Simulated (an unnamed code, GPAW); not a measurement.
ZrSeS: PBE in single-zeta orbitals, run from Python

These are simulated results from GPAW 26.7.0, not measurements. The cell began as a database structure and was relaxed with r2SCAN+rVV10 in plane waves (unnamed code). It may be hypothetical. All runs are without spin polarisation.

Space group P3m1 (No. 156), trigonal; a = 3.731 Å, c = 6.027 Å in the conventional setting, 24.22 Å³ an atom. Zr is surrounded by 3 S at 2.56 Å and 3 Se at 2.69 Å; Se is surrounded by 3 Zr at 2.69 Å; S is surrounded by 3 Zr at 2.56 Å.

The basis is minimal: single zeta, one radial function for each shell that the log's basis lists. It describes the filled bands fairly and the empty ones poorly.

Input script:

```python
import json
from ase import Atoms
from gpaw import GPAW, PW, FermiDirac

atoms = Atoms(['Zr', 'Se', 'S'],
              cell=[[3.73077057, 0.0, 0.0], [-1.86538528, 3.23094209, 0.0], [0.0, 0.0, 6.02703982]],
              scaled_positions=[[0.666666667, 0.333333333, 0.012778227], [0.333333333, 0.666666667, 0.744094355], [0.0, 0.0, 0.243127428]],
              pbc=True)
calc = GPAW(mode='lcao', basis='sz(dzp)', h=0.2, xc='PBE', kpts={'size': (6, 6, 4), 'gamma': True},
            occupations=FermiDirac(0.02), maxiter=100, legacy_gpaw=True, txt='gpaw.txt')
atoms.calc = calc
res = {'energy': atoms.get_potential_energy(force_consistent=True)}
res['electrons'] = calc.get_number_of_electrons()
res['k'] = calc.get_ibz_k_points().tolist()
res['levels'] = [calc.get_eigenvalues(kpt=i).tolist() for i in range(len(res['k']))]
points = [[0.0, 0.0, 0.0], [0.5, 0.0, 0.0], [0.333333, 0.333333, 0.0], [0.0, 0.0, 0.5], [0.5, 0.0, 0.5], [0.333333, 0.333333, 0.5], [0.0, 0.5, 0.5]]
bands = calc.fixed_density(kpts=points, symmetry='off', txt='bands.txt')
res['points'] = [bands.get_eigenvalues(kpt=i).tolist() for i in range(len(points))]
json.dump(res, open('results.json', 'w'))
print('free energy (eV):', round(res['energy'], 5))
```

Command: `python run.py`.

The log gpaw.txt, trimmed of paths, versions and times, then the last line on the terminal. An iter line gives the energy in eV and the logarithms of the changes of orbitals (plane waves alone) and density (c: converged):

```
___ ___ ___ _ _ _
 |   |   |_  | | | |

 | | | | | . | | | |

 |__ |  _|___|_____|  26.7.0
 |___|_|

Input parameters:
  basis: sz(dzp)
  h: 0.2
  kpts: {gamma: True,
         size: (6, 6, 4)}
  maxiter: 100
  mode: lcao
  occupations: {fixmagmom: False,
                name: fermi-dirac,
                width: 0.02}
  xc: PBE

System changes: positions, numbers, cell, pbc, initial_charges, initial_magmoms

Initialize ...

species:
  Zr:
    name:    Zirconium
    Z:       40.0
    valence: 12
    core:    28
    charge:  0.0  # [|e|]
    compensation charges:
      type: gauss
      rc: 0.40  # [Å]
      lmax: 2
    cutoffs:
      filter: 2.39  # [Å]
      core: 1.59  # [Å]
    projectors
    | kind |    occ | energy [eV] | rcut [Å] |

    |------|--------|-------------|----------|

    |   4s |  2.000 |     -54.478 |    1.323 |

    |   5s |  2.000 |      -4.438 |    1.323 |

    |   4p |  6.000 |     -32.467 |    1.334 |

    |   5p |  0.000 |      -1.470 |    1.334 |

    |   4d |  2.000 |      -3.600 |    1.244 |

    |    d |        |      23.611 |    1.244 |

    LCAO basis set for Zr:
      Name: sz(dzp)
      Number of radial functions: 5
      Number of spherical harmonics: 13
        l=0, rc=3.8594 Bohr: 4s-sz confined orbital
        l=0, rc=10.2031 Bohr: 5s-sz confined orbital
        l=1, rc=4.4531 Bohr: 4p-sz confined orbital
        l=1, rc=13.3594 Bohr: 5p-sz confined orbital
        l=2, rc=7.9062 Bohr: 4d-sz confined orbital
      Number of RI-basis functions 0

  Se:
    name:    Selenium
    Z:       34.0
    valence: 6
    core:    28
    charge:  0.0  # [|e|]
    compensation charges:
      type: gauss
      rc: 0.27  # [Å]
      lmax: 2
    cutoffs:
      filter: 1.77  # [Å]
      core: 2.67  # [Å]
    projectors
    | kind |    occ | energy [eV] | rcut [Å] |

    |------|--------|-------------|----------|

    |   4s |  2.000 |     -17.277 |    0.847 |

    |   4p |  4.000 |      -6.512 |    1.005 |

    |    s |        |       9.935 |    0.847 |

    |    p |        |      20.699 |    1.005 |

    |    d |        |       0.000 |    0.847 |

    LCAO basis set for Se:
      Name: sz(dzp)
      Number of radial functions: 2
      Number of spherical harmonics: 4
        l=0, rc=5.7344 Bohr: 4s-sz confined orbital
        l=1, rc=7.2656 Bohr: 4p-sz confined orbital
      Number of RI-basis functions 0

  S:
    name:    Sulfur
    Z:       16.0
    valence: 6
    core:    10
    charge:  0.0  # [|e|]
    compensation charges:
      type: gauss
      rc: 0.24  # [Å]
      lmax: 2
    cutoffs:
      filter: 1.77  # [Å]
      core: 1.66  # [Å]
    projectors
    | kind |    occ | energy [eV] | rcut [Å] |

    |------|--------|-------------|----------|

    |   3s |  2.000 |     -17.254 |    0.974 |

    |   3p |  4.000 |      -7.008 |    0.979 |

    |    s |        |       9.957 |    0.974 |

    |    p |        |      20.203 |    0.979 |

    |    d |        |       0.000 |    0.900 |

    LCAO basis set for S:
      Name: sz(dzp)
      Number of radial functions: 2
      Number of spherical harmonics: 4
        l=0, rc=5.5156 Bohr: 3s-sz confined orbital
        l=1, rc=6.9375 Bohr: 3p-sz confined orbital
      Number of RI-basis functions 0

Reference energy: -174854.723263  # eV

Spin-paired calculation

Convergence criteria:
 Maximum [total energy] change in last 3 cyles: 0.0005 eV / valence electron
 Maximum integral of absolute [dens]ity change: 0.0001 electrons / valence electron
 Maximum integral of absolute [eigenst]ate change: 4e-08 eV^2 / valence electron
 Maximum number of scf [iter]ations: 100
 (Square brackets indicate name in SCF output, whereas a 'c' in
 the SCF output indicates the quantity has converged.)

Symmetries present (total): 1

  ( 1  0  0)
  ( 0  1  0)
  ( 0  0  1)

144 k-points: 6 x 6 x 4 Monkhorst-Pack grid + [1/12,1/12,1/8]
76 k-points in the irreducible part of the Brillouin zone
       k-points in crystal coordinates                weights
   0:     0.00000000    0.00000000    0.00000000          1/144
   1:     0.00000000    0.00000000    0.25000000          2/144
   2:     0.00000000    0.00000000    0.50000000          1/144
   3:     0.00000000    0.16666667   -0.25000000          2/144
   4:     0.00000000    0.16666667    0.00000000          2/144
   5:     0.00000000    0.16666667    0.25000000          2/144
   6:     0.00000000    0.16666667    0.50000000          2/144
   7:     0.00000000    0.33333333   -0.25000000          2/144
   8:     0.00000000    0.33333333    0.00000000          2/144
   9:     0.00000000    0.33333333    0.25000000          2/144
          ...
  75:     0.50000000    0.50000000    0.50000000          1/144

Wave functions: LCAO
  Diagonalizer: Serial LAPACK
  Atomic Correction: dense with blas
  Data-type: complex

Occupation numbers: Fermi-Dirac:
  width: 0.0200  # eV

Eigensolver
   LCAO using direct dense diagonalizer

Densities:
  Coarse grid: 16*16*32 grid
  Fine grid: 32*32*64 grid
  Total Charge: 0.000000

Density mixing:
  Method: separate
  Backend: msr1
  Linear mixing parameter: 0.05
  old densities: 10
  Width of damping distribution: 1.1
  Damping of long wavelength oscillations: 20

Hamiltonian:
  XC and Coulomb potentials evaluated on a 32*32*64 grid
  Using the PBE Exchange-Correlation functional
  Interpolation: tri-quintic (5. degree polynomial)
  Poisson solver: FastPoissonSolver using
    Stencil: 8*3+1=25 point O(h^6) finite-difference Laplacian
    FFT axes: [np.int64(0), np.int64(1), np.int64(2)]
    FST axes: []

XC parameters: PBE with 2 nearest neighbor stencil

Total number of cores used: 1

Number of atoms: 3
Number of atomic orbitals: 21
Number of bands in calculation: 19
Number of valence electrons: 24
Bands to converge: occupied
Positions:
   0 Zr     1.865385    1.076981    0.077015    ( 0.0000,  0.0000,  0.0000)
   1 Se     0.000000    2.153961    4.484686    ( 0.0000,  0.0000,  0.0000)
   2 S      0.000000    0.000000    1.465339    ( 0.0000,  0.0000,  0.0000)

Unit cell:
           periodic     x           y           z      points  spacing
  1. axis:    yes    3.730771    0.000000    0.000000    16     0.2019
  2. axis:    yes   -1.865385    3.230942    0.000000    16     0.2019
  3. axis:    yes    0.000000    0.000000    6.027040    32     0.1883

  Lengths:   3.730771   3.730771   6.027040
  Angles:   90.000000  90.000000 120.000000

Effective grid spacing dv^(1/3) = 0.2070

iter:   1   -17.706570        c
iter:   2   -17.555615        c -1.23
iter:   3   -17.280100        c -1.29
iter:   4   -17.286841        c -1.71
iter:   5   -17.272568        c -1.95
iter:   6   -17.272526        c -2.93
iter:   7   -17.272233c       c -2.85
iter:   8   -17.272230c       c -3.77
iter:   9   -17.272229c       c -4.39c

Converged after 9 iterations.

Energy contributions relative to reference atoms: (reference = -174854.723263)

Kinetic:        +12.873665
Potential:      -14.512403
External:        +0.000000
XC:             -15.881816
Entropy (-ST):   -0.000000
Local:           +0.248324
SIC:             +0.000000
--------------------------
Free energy:    -17.272229
Extrapolated:   -17.272229

Showing only first 2 kpts
 Kpt  Band  Eigenvalues  Occupancy
  0    10      5.40548    2.00000
  0    11      5.50476    2.00000
  0    12      6.46378    0.00000
  0    13      6.46469    0.00000

  1    10      5.33376    2.00000
  1    11      5.33447    2.00000
  1    12      6.45404    0.00000
  1    13      6.45495    0.00000

Fermi level: 5.79206

Gap: 0.596 eV
Transition (v -> c):
  (s=0, k=0, n=11, [0.00, 0.00, 0.00]) -> (s=0, k=75, n=12, [0.50, 0.50, 0.50])
Direct/indirect transitions are different
Direct gap: 0.959 eV
Transition at: (s=0, k=0, n=11, [0.00, 0.00, 0.00])

free energy (eV): -17.27223
```

The gap in the log is over the mesh alone; results.json adds the listed points. PBE in single-zeta orbitals gives a gap of 0.60 eV. On the same cell, plane-wave PBE (unnamed code, 12×12×4 k points and the special points) gives a gap of 0.61 eV and r2SCAN a gap of 0.93 eV; on shared hosts these took about 10 and 22 core-seconds on the 3-atom cell. Semilocal gaps usually lie below measured ones.

The runs are scalar-relativistic, without spin-orbit coupling.
